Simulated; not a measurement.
Predict the output of the script below (unnamed code through its Python package).

The script reads `POSCAR`:
```text
Sr3BiN
1.0
   5.23493993    0.00000000    0.00000000
   0.00000000    5.23493993    0.00000000
   0.00000000    0.00000000    5.23493993
Sr Bi N
3 1 1
Direct
   0.50000000    0.50000000    0.00000000
   0.00000000    0.50000000    0.50000000
   0.50000000    0.00000000    0.50000000
   0.00000000    0.00000000    0.00000000
   0.50000000    0.50000000    0.50000000
```

`sr3bin_convert.py`
```python
# -*- coding: utf-8 -*-
import dft as az
from ase.io import read

FUNCTIONAL = "r2scan"
MESH = (4, 4, 4)
SMEARING = "Methfessel-Paxton"

atoms = read("POSCAR", format="vasp")
structure = az.Crystal.from_ase(atoms)

setup = (
    structure.calculation()
    .functional(FUNCTIONAL)
    .pseudopotentials("nc")
    .kpoints(mesh=MESH)
    .occupations(SMEARING)
    .scf(algorithm="direct_min")
    .elastic("clamped_ion")
)
text = setup.to_yaml()
print(text)
print("sections:", sorted(setup.input().to_dict()))
```

```console
$ python sr3bin_convert.py
crystal:
  lattice:
    - [5.23493993, 0.0, 0.0]
    - [0.0, 5.23493993, 0.0]
    - [0.0, 0.0, 5.23493993]
  atoms:
    - { symbol: Sr, position: [0.5, 0.5, 0.0] }
    - { symbol: Sr, position: [0.0, 0.5, 0.5] }
    - { symbol: Sr, position: [0.5, 0.0, 0.5] }
    - { symbol: Bi, position: [0.0, 0.0, 0.0] }
    - { symbol: "N", position: [0.5, 0.5, 0.5] }
kpoints:
  mp_grid:
    grid: [4, 4, 4]
hamiltonian:
  xc: r2scan
  pseudopotentials:
    kind: nc
scf:
  algorithm: direct_min
  occupations:
    method: methfessel_paxton
elastic:
  mode: clamped_ion

sections: ['crystal', 'elastic', 'hamiltonian', 'kpoints', 'scf']
```

The input is only written out: it wasn't run, and its settings aren't tested. The structure comes from a database and needn't be a stable phase.

Cost: the run behind this (5 atoms in its input) needed 0.6 s of wall time on one thread of Arm Neoverse V2. The host was shared, so the time is rough. The program was a development build.
